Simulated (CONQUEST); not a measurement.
Pb under changes of volume

One of the cells (30.323 Å³/atom); the others are scaled copies at fixed shape and fractional positions:

```
Pb
1.0
     3.50021    0.00000    0.00000
     0.00000    3.50021    0.00000
     0.00000    0.00000    4.95004
Pb
2
Direct
  0.00000 0.00000 0.00000
  0.50000 0.50000 0.50000
```

```yaml
Program: CONQUEST 1.3
Functional: PBE
Potentials_or_basis: PseudoDojo NC PBE, SZ, grid of 36 × 36 × 48 points
k_mesh: 8 × 8 × 6
Occupations: fermi-dirac, width 0.05 eV
Spin: no spin polarisation
```

```csv
volume (Å³/atom),energy over the lowest point (meV/atom),pressure (GPa)
28.503,154.12,11.3
29.110,114.80,9.6
29.716,81.49,8.1
30.323,54.39,6.4
30.929,32.21,5.4
31.535,?,?
32.142,0.00,3.2
```

Problem. What does the run at 31.535 Å³/atom give?

Solution. Energy over the lowest point 14.13 meV/atom; pressure 4.4 GPa.

Worked out: A Birch-Murnaghan fit of order 3 (a polynomial in V^(-2/3)) to the other rows has no minimum within the range. It gives 14.21 meV/atom at 31.535 Å³/atom, against the run's 14.13, and -dE/dV = 4.2 GPa, against 4.4.

Energies are extrapolated to zero smearing.

Caveats: the atomic basis is small; the basis of atomic orbitals isn't converged, which shifts pressures, moduli and gaps; the run breaks the cell's symmetry a little.

Timing: 7 timed runs behind this (PBE equation of state) took 15 to 18 s of wall time each (median 16 s), on one thread of Intel Xeon Platinum 8375C (Ice Lake). Launch command: `Conquest`. The hosts were shared with other jobs.
